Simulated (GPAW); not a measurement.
**Cu: relaxation of cell and atoms with PBEsol+D3(BJ)**

The system is Cu.

```
Cu
1.0
    -1.44279    1.44279    1.37608
     1.44279   -1.44279    1.37608
     1.44279    1.44279   -1.37608
Cu
1
Cartesian
  0.0000 0.0000 0.0000
```

This isn't the form of Cu at room conditions, which is fcc.

```
Program             : GPAW 26.7.0
Task                : relaxation of cell and atoms
Functional          : PBEsol
Dispersion          : D3(BJ)
Potentials or basis : PAW data sets generated in the run's folder for this functional
Cutoff              : 600 eV
Basis               : pw
k mesh              : 13 × 13 × 13
Occupations         : fermi-dirac, width 0.05 eV
Spin                : no spin polarisation
Maxiter             : 150
Optimizer           : BFGS
Fmax                : 0.02 eV/Å
Max steps           : 60
Convergence         : density=1e-05 forces=0.0001
```

The relaxed volume is 10.99 Å³/atom. The relaxed cell is a = 2.427 Å, b = 2.427 Å, c = 2.427 Å, α = 108.24°, β = 108.24°, γ = 111.97°. The space group after relaxing (to 0.05 Å) is I4/mmm (No. 139), the energy gained by relaxing is 9.9 meV/atom and the ionic steps are 4. The pressure after relaxing is 0.0 GPa, the band gap on the k mesh is none (metal or under the smearing width) and the dispersion energy per atom is -0.563 eV.

Stress tensor (GPa, compression positive):
```
-0.12  0.00  0.00
 0.00 -0.12  0.00
 0.00  0.00  0.22
```

Step by step:
| step | energy change (eV) | largest force (eV/Å) | pressure (GPa) | volume (Å³) |
| --- | --- | --- | --- | --- |
| 1 | 0.0000 | 0.0000 | -6.93 | 11.46 |
| 2 | -0.0076 | 0.0000 | -3.57 | 11.22 |
| 3 | -0.0099 | 0.0000 | 0.26 | 10.98 |
| 4 | -0.0099 | 0.0000 | 0.00 | 10.99 |

Final structure:
```
CELL_PARAMETERS angstrom
-1.42265 1.42265 1.35780
1.42265 -1.42265 1.35780
1.42265 1.42265 -1.35780
ATOMIC_POSITIONS crystal
Cu 0.00000 0.00000 0.00000
```

Levels at points of the mesh, in eV from the Fermi level:
```
           k point  band 3  band 4  band 5  band 6  band 7  band 8  band 9  band 10
(0.00, 0.00, 0.00)   -3.19   -3.19   -2.26   -2.05   25.87   25.87   27.14    29.59
```

It took 100 s on 1 thread of Intel(R) Xeon(R) Platinum 8259CL CPU @ 2.50GHz (Skylake/Cascade Lake), on a shared host, peak memory 0.19 GiB.

Caveat: with this Cu data set, volumes or pressures lay over 1.5 % or 2 GPa off other programs in two to four cells of ten; the real-space grid changes only in steps as the cell moves; pairwise dispersion overbinds metals, which lowers pressure and volume.
